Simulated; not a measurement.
Geometry optimisation: input, command and trajectory.

```yaml
crystal:
  lattice:
    - [-6.9904608496, 0.0, -7.6244023615]
    - [3.4952304248, 6.0539166799, -7.6244023615]
    - [3.4952304248, -6.0539166799, -7.6244023615]
  atoms:
    - { symbol: Te, position: [0.5766478375, 0.2517399197, 0.4137395551] }
    - { symbol: Te, position: [0.2368053042, 0.9117835324, 0.073908745] }
    - { symbol: Te, position: [0.412900532, 0.0900098119, 0.7460108737] }
    - { symbol: Te, position: [0.9089071282, 0.0878912232, 0.2519072018] }
    - { symbol: Te, position: [0.4149597892, 0.5839526094, 0.2499380289] }
    - { symbol: Te, position: [0.0764295882, 0.2581027784, 0.9123419532] }
    - { symbol: Te, position: [0.7350031353, 0.910566068, 0.5743835323] }
    - { symbol: Te, position: [0.5827910018, 0.7502805808, 0.9134335689] }
    - { symbol: Te, position: [0.2346318716, 0.4109338952, 0.5731357373] }
    - { symbol: Te, position: [0.0752951775, 0.7514922279, 0.4201569568] }
    - { symbol: Te, position: [0.7359612597, 0.4111163776, 0.0716928597] }
    - { symbol: Te, position: [0.9105726632, 0.5809281092, 0.7410090786] }
    - { symbol: Te, position: [0.7450781458, 0.4201151596, 0.5820408043] }
    - { symbol: Te, position: [0.4126532592, 0.0877507694, 0.2497367532] }
    - { symbol: Te, position: [0.5845033341, 0.2627840891, 0.9248575435] }
    - { symbol: Te, position: [0.0878598322, 0.259526313, 0.4248465052] }
    - { symbol: Te, position: [0.5877509058, 0.7629319906, 0.4214991807] }
    - { symbol: Te, position: [0.2454387088, 0.4212208697, 0.0841592982] }
    - { symbol: Te, position: [0.9140872753, 0.0847894094, 0.7499246537] }
    - { symbol: Te, position: [0.7458542486, 0.9221399625, 0.082924332] }
    - { symbol: Te, position: [0.4100353303, 0.587855, 0.7495727572] }
    - { symbol: Te, position: [0.2470965014, 0.9204136211, 0.5832675666] }
    - { symbol: Te, position: [0.9127268624, 0.5874928773, 0.2470121163] }
    - { symbol: Te, position: [0.1010592949, 0.7748968614, 0.9356853937] }
    - { symbol: Mo, position: [-0.0171038085, 0.5135025697, 0.4956348874] }
    - { symbol: Mo, position: [0.661637556, 0.1586649899, 0.1765614051] }
    - { symbol: Mo, position: [0.8383818595, 0.3337428328, 0.8199141645] }
    - { symbol: Mo, position: [0.3395445194, 0.3367868969, 0.3205412489] }
    - { symbol: Mo, position: [0.8415890129, 0.8366700579, 0.3191671384] }
    - { symbol: Mo, position: [0.4821541527, 0.516476123, -0.0011772163] }
    - { symbol: Mo, position: [0.1617544283, 0.1570424149, 0.6786531822] }
    - { symbol: Mo, position: [-0.0221695627, 0.0250315217, 0.0005102793] }
    - { symbol: Mo, position: [0.6587502132, 0.6579798379, 0.6753102052] }
    - { symbol: Mo, position: [0.4834211184, 0.0146240941, 0.4988204358] }
    - { symbol: Mo, position: [0.1635179477, 0.6526663937, 0.187179922] }
    - { symbol: Mo, position: [0.3499171975, 0.8387372118, 0.8147229357] }
    - { symbol: O, position: [1.0206819386, 0.6953102659, 0.8578575164] }
  host:
    lattice:
      - [3.4952304248, 0.0, 0.0]
      - [-1.7476152124, 3.0269583399, 0.0]
      - [0.0, 0.0, 7.6244023615]
    atoms:
      - { symbol: Te, position: [0.3333333333, 0.6666666667, 0.7614150794] }
      - { symbol: Te, position: [0.3333333333, 0.6666666667, 0.2385849206] }
      - { symbol: Mo, position: [0.0, 0.0, 0.0] }
total_charge: -2
basis:
  ecutwfc: 420
  xc_grid: 2
kpoints:
  mp_grid: { grid: [2, 2, 2], shift: [0.5, 0.5, 0.5] }
hamiltonian:
  xc: pbe
  dispersion: d3bj
scf:
  occupations: { method: gaussian, width: 0.01 }
output:
  forces: true
  stress: false
  eigenvalues: true
  charged_corrections:
    defect_position: [0.83333333, 0.83333333, 0.83333333]
    epsilon: [[19.8801, 0.0, 0.0], [0.0, 19.8801, 0.0], [0.0, 0.0, 6.5735]]
  write_density: true
  write_potential: true
  elf: true
  volumetric_format: npy
relax:
  adjacent_minimum: "off"
  f_tol: 0.025
  max_steps: 45
```

```bash
dft run input.yaml --threads 4 --pin off --max-ram 10240MiB --backend cpu --events-out ev --progress --plain --runs-dir out
```

Theory: DFT PBE+D3(BJ), scalar-relativistic, plane waves, PAW.

The cell holds a point defect: O interstitial, charge −2.

Of 5 frames 4 are shown, positions in Å and forces in eV/Å; the SCF threshold varies from step to step. The mark taken_back stands on steps that the optimiser undid.

```xyz
37
Lattice="-6.9905 0.0000 -7.6244 3.4952 6.0539 -7.6244 3.4952 -6.0539 -7.6244" Properties=species:S:1:pos:R:3:forces:R:3 pbc="T T T" step=1 free_energy_over_end_meV_per_atom=2.52
Te   -1.7050   -0.9807   -9.4705    0.0001    0.0038   -0.0829
Te    1.7898    5.0724   -9.3208    0.0013   -0.0002    0.0730
Te    0.0357   -3.9714   -9.5223    0.0235    0.0241   -0.0795
Te   -5.1660   -0.9929   -9.5206    0.0220   -0.0288   -0.0709
Te    0.0139    2.0221   -9.5217   -0.0217    0.0004   -0.0679
Te    3.5567   -3.9607   -9.5067   -0.0184   -0.0124   -0.0399
Te    0.0522    2.0352  -16.9258   -0.1507    0.0484    0.0611
Te    1.7411   -0.9877  -17.1283   -0.0338   -0.0254   -0.0607
Te    1.7994   -0.9820   -9.2919   -0.0460   -0.0177   -0.0179
Te    3.5688    2.0059   -9.5072    0.0025    0.0515   -0.0320
Te   -3.4572    2.0548   -9.2924    0.0142    0.0225   -0.0203
Te   -1.7448   -0.9691  -17.0216    0.3761   -0.1117   -0.0044
Te   -1.7057   -0.9803  -13.3216    0.0057   -0.0103    0.0568
Te   -1.7050   -0.9807   -5.7194    0.0026   -0.0008    0.0612
Te    0.0651   -4.0081  -13.5115    0.0089    0.0010    0.0369
Te    1.7779   -1.0008   -5.8878   -0.0104   -0.0113    0.0382
Te    0.0312    2.0670  -13.5118   -0.0071    0.0064    0.0145
Te    0.0507    2.0405   -5.7245   -0.0294   -0.0304    0.0408
Te   -3.4724   -4.0267  -13.3336    0.1091    0.0517    0.1643
Te   -1.7009    5.0805  -13.3497   -0.0071    0.0185    0.0337
Te    1.8083   -0.9790  -13.3234   -0.0575   -0.0151    0.0431
Te    3.5284    2.0411  -13.3486   -0.0295    0.0649    0.0501
Te   -3.4636    2.0612  -13.3216    0.0269    0.0032    0.0512
Te    5.2724   -0.9734  -13.8127    0.1589   -0.1133   -2.2930
Mo    3.6467    0.1082   -7.5637   -0.2095    0.1390    0.1564
Mo   -3.4535   -0.1083   -7.6005   -0.0973    0.0210    0.0007
Mo   -1.8284   -2.9432  -15.1881   -0.0521   -0.0519   -0.0111
Mo   -0.0761    0.0984   -7.6006    0.0638    0.0706    0.0127
Mo   -1.8432    3.1329  -15.2292    0.1290   -0.0901   -0.0670
Mo   -1.5694    3.1338   -7.6050   -0.0696   -0.0249    0.0041
Mo    1.7902   -3.1578   -7.6050   -0.0411    0.0857   -0.0686
Mo    0.2442    0.1484   -0.0257   -0.0035   -0.0250    0.1017
Mo    0.0552   -0.1049  -15.1881   -0.0049   -0.0054   -0.0927
Mo   -1.5847   -2.9313   -7.6005    0.0533   -0.0882    0.0171
Mo    1.7924    2.8180   -7.6501    0.0094    0.0120    0.1262
Mo    3.3331    0.1454  -15.2746   -0.1140    0.0341    0.0812
O    -1.7064   -0.9840  -19.6241   -0.0039    0.0042    1.7824
37
Lattice="-6.9905 0.0000 -7.6244 3.4952 6.0539 -7.6244 3.4952 -6.0539 -7.6244" Properties=species:S:1:pos:R:3:forces:R:3 pbc="T T T" step=2 free_energy_over_end_meV_per_atom=5.85 taken_back
Te   -1.7155   -0.9721   -9.4772    0.0148   -0.0390    0.1829
Te    1.7861    5.0697   -9.2686   -0.0514    0.0080   -0.4470
Te    0.0574   -3.9646   -9.5338   -0.0972   -0.0695    0.2007
Te   -5.1634   -1.0166   -9.5455   -0.0718    0.0996    0.1704
Te   -0.0196    2.0320   -9.5379    0.0623   -0.0036    0.1388
Te    3.5420   -3.9562   -9.5181    0.0360    0.0707    0.1162
Te    0.0085    2.0490  -16.9165    0.3823   -0.1236   -0.0683
Te    1.7191   -1.0097  -17.1420    0.2300    0.1147    0.1725
Te    1.7815   -0.9692   -9.3006    0.1844    0.0614    0.1033
Te    3.5793    2.0327   -9.5134   -0.0224   -0.2203    0.0768
Te   -3.4732    2.0500   -9.3132   -0.0418   -0.1153    0.1065
Te   -1.6071   -1.0026  -17.0302   -0.9166    0.1772   -0.0534
Te   -1.7025   -0.9844  -13.3245   -0.0661    0.0747   -0.1724
Te   -1.7164   -0.9799   -5.7244   -0.0031    0.0067   -0.1534
Te    0.0410   -4.0243  -13.4818   -0.0235   -0.0083   -0.1535
Te    1.7712   -0.9769   -5.8677    0.0471    0.0419   -0.1554
Te    0.0474    2.0665  -13.4943    0.0257   -0.0094   -0.0545
Te    0.0087    2.0300   -5.6983    0.1319    0.1200   -0.0872
Te   -3.4285   -3.9902  -13.2766   -0.3311   -0.1872   -0.2743
Te   -1.6994    5.0762  -13.3218   -0.0063   -0.0327   -0.0730
Te    1.7619   -1.0031  -13.2907    0.3125    0.0706   -0.0855
Te    3.5191    2.0852  -13.3260    0.1651   -0.3025   -0.1309
Te   -3.4383    2.0578  -13.2988   -0.1047   -0.0457   -0.1053
Te    5.3263   -1.0137  -13.9588   -0.5431    0.4198    0.6231
Mo    3.6379    0.1228   -7.5681    0.2913   -0.2268   -0.2036
Mo   -3.4908   -0.1050   -7.6031    0.2306   -0.0160    0.0054
Mo   -1.8327   -2.9635  -15.1893    0.1505    0.0935   -0.0143
Mo   -0.0757    0.1221   -7.5994   -0.1223   -0.1530   -0.0332
Mo   -1.8170    3.1243  -15.2200   -0.3325    0.2086    0.1161
Mo   -1.6157    3.1175   -7.5954    0.2451    0.0955    0.0035
Mo    1.7976   -3.1259   -7.5934    0.0222   -0.2207    0.1164
Mo    0.2961    0.1771   -0.0147    0.0952    0.1024   -0.2464
Mo    0.0752   -0.0949  -15.1866   -0.0045    0.0630    0.2389
Mo   -1.5790   -2.9468   -7.6089   -0.1731    0.1499   -0.0401
Mo    1.7827    2.7554   -7.6359    0.0012   -0.1331   -0.2789
Mo    3.2740    0.1622  -15.2513    0.2439   -0.0278   -0.1744
O    -1.6669   -0.9881  -19.7241    0.0387   -0.0432    0.6325
37
Lattice="-6.9905 0.0000 -7.6244 3.4952 6.0539 -7.6244 3.4952 -6.0539 -7.6244" Properties=species:S:1:pos:R:3:forces:R:3 pbc="T T T" step=3 free_energy_over_end_meV_per_atom=0.15
Te   -1.7056   -0.9825   -9.4703   -0.0079    0.0098    0.0111
Te    1.7882    5.0725   -9.3110    0.0048    0.0020   -0.0213
Te    0.0400   -3.9659   -9.5320   -0.0050    0.0019    0.0172
Te   -5.1657   -1.0010   -9.5295    0.0050    0.0043    0.0086
Te    0.0062    2.0257   -9.5307   -0.0097   -0.0076    0.0120
Te    3.5491   -3.9557   -9.5122    0.0124    0.0025    0.0091
Te    0.0374    2.0382  -16.9180    0.0183   -0.0106    0.0045
Te    1.7381   -0.9919  -17.1349   -0.0102   -0.0038    0.0056
Te    1.7959   -0.9780   -9.2931    0.0007    0.0078    0.0108
Te    3.5716    2.0082   -9.5122    0.0092   -0.0092    0.0082
Te   -3.4605    2.0529   -9.2933   -0.0050   -0.0091    0.0064
Te   -1.7065   -0.9799  -17.0171   -0.0129   -0.0083   -0.0379
Te   -1.7088   -0.9806  -13.3236    0.0121   -0.0042    0.0012
Te   -1.7060   -0.9816   -5.7223   -0.0087    0.0012   -0.0082
Te    0.0615   -4.0127  -13.5066   -0.0065   -0.0004   -0.0072
Te    1.7731   -0.9958   -5.8814    0.0012    0.0075   -0.0130
Te    0.0344    2.0657  -13.5064    0.0069   -0.0028   -0.0032
Te    0.0441    2.0405   -5.7156   -0.0054   -0.0007   -0.0086
Te   -3.4658   -4.0187  -13.3115    0.0020   -0.0109   -0.0129
Te   -1.7038    5.0786  -13.3427    0.0095    0.0031   -0.0022
Te    1.8058   -0.9823  -13.3139   -0.0064   -0.0067   -0.0007
Te    3.5298    2.0468  -13.3393   -0.0042   -0.0038   -0.0135
Te   -3.4590    2.0614  -13.3109    0.0016   -0.0022   -0.0063
Te    5.2872   -0.9832  -13.8715   -0.0256    0.0335   -0.4210
Mo    3.6378    0.1156   -7.5610    0.0016    0.0052   -0.0048
Mo   -3.4651   -0.1096   -7.6011    0.0005   -0.0023   -0.0020
Mo   -1.8337   -2.9537  -15.1858   -0.0047    0.0055   -0.0022
Mo   -0.0734    0.1087   -7.6006    0.0029   -0.0004   -0.0047
Mo   -1.8382    3.1277  -15.2276   -0.0362    0.0202    0.0040
Mo   -1.5765    3.1319   -7.6027    0.0245    0.0133   -0.0021
Mo    1.7885   -3.1497   -7.6026    0.0078   -0.0330    0.0003
Mo    0.2611    0.1607   -0.0253    0.0259    0.0154   -0.0099
Mo    0.0632   -0.1038  -15.1861    0.0148    0.0115    0.0111
Mo   -1.5809   -2.9418   -7.6006    0.0036    0.0105   -0.0036
Mo    1.7918    2.7974   -7.6484   -0.0063   -0.0365   -0.0093
Mo    3.3143    0.1563  -15.2738   -0.0085    0.0021    0.0074
O    -1.6980   -0.9775  -19.6354   -0.0024   -0.0048    0.4772
37
Lattice="-6.9905 0.0000 -7.6244 3.4952 6.0539 -7.6244 3.4952 -6.0539 -7.6244" Properties=species:S:1:pos:R:3:forces:R:3 pbc="T T T" step=5 free_energy_over_end_meV_per_atom=0.00
Te   -1.7067   -0.9799   -9.4710    0.0011   -0.0019   -0.0012
Te    1.7885    5.0730   -9.3124   -0.0006   -0.0023    0.0141
Te    0.0393   -3.9665   -9.5305   -0.0001   -0.0009   -0.0006
Te   -5.1652   -0.9996   -9.5309   -0.0006    0.0010    0.0020
Te    0.0057    2.0247   -9.5310    0.0030   -0.0016   -0.0001
Te    3.5527   -3.9576   -9.5139   -0.0007    0.0005    0.0026
Te    0.0380    2.0390  -16.9155   -0.0015    0.0021    0.0026
Te    1.7363   -0.9920  -17.1368    0.0004    0.0018    0.0006
Te    1.7970   -0.9797   -9.2896    0.0013   -0.0005    0.0023
Te    3.5717    2.0077   -9.5126   -0.0004   -0.0013    0.0007
Te   -3.4598    2.0530   -9.2913   -0.0002    0.0010    0.0026
Te   -1.7070   -0.9808  -17.0223   -0.0004    0.0033    0.0048
Te   -1.7064   -0.9808  -13.3228   -0.0023    0.0002   -0.0043
Te   -1.7069   -0.9800   -5.7222    0.0017   -0.0019    0.0008
Te    0.0617   -4.0113  -13.5100   -0.0004    0.0008   -0.0028
Te    1.7748   -0.9975   -5.8866    0.0013   -0.0004   -0.0020
Te    0.0338    2.0670  -13.5100   -0.0009    0.0020   -0.0031
Te    0.0435    2.0403   -5.7163    0.0032   -0.0023    0.0027
Te   -3.4631   -4.0208  -13.3113   -0.0007    0.0023    0.0013
Te   -1.7028    5.0797  -13.3414    0.0016    0.0014   -0.0003
Te    1.8038   -0.9828  -13.3125   -0.0014    0.0023    0.0002
Te    3.5288    2.0463  -13.3415   -0.0007    0.0019    0.0028
Te   -3.4598    2.0614  -13.3116   -0.0019   -0.0016    0.0017
Te    5.2845   -0.9804  -13.8703   -0.0001   -0.0061   -0.0214
Mo    3.6419    0.1161   -7.5620    0.0042    0.0042   -0.0018
Mo   -3.4657   -0.1106   -7.6014   -0.0051   -0.0118    0.0006
Mo   -1.8350   -2.9518  -15.1869   -0.0087    0.0041    0.0009
Mo   -0.0746    0.1091   -7.6011   -0.0095    0.0083    0.0004
Mo   -1.8430    3.1319  -15.2279   -0.0005   -0.0038    0.0000
Mo   -1.5730    3.1350   -7.6036    0.0049    0.0011    0.0008
Mo    1.7921   -3.1571   -7.6034   -0.0073    0.0034   -0.0008
Mo    0.2629    0.1605   -0.0251    0.0157    0.0098   -0.0076
Mo    0.0631   -0.1051  -15.1869    0.0068   -0.0141    0.0015
Mo   -1.5799   -2.9382   -7.6013    0.0093   -0.0016    0.0011
Mo    1.7910    2.7967   -7.6486    0.0019   -0.0108   -0.0104
Mo    3.3113    0.1547  -15.2737   -0.0088    0.0102   -0.0036
O    -1.7020   -0.9807  -19.6145   -0.0035    0.0011    0.0132
```

Time: 4 min on 4 threads of Intel(R) Xeon(R) 6975P-C (Granite Rapids), on a shared host, peak memory 5.6 GiB.

Spin polarisation was left out, and a magnetic state may lie lower.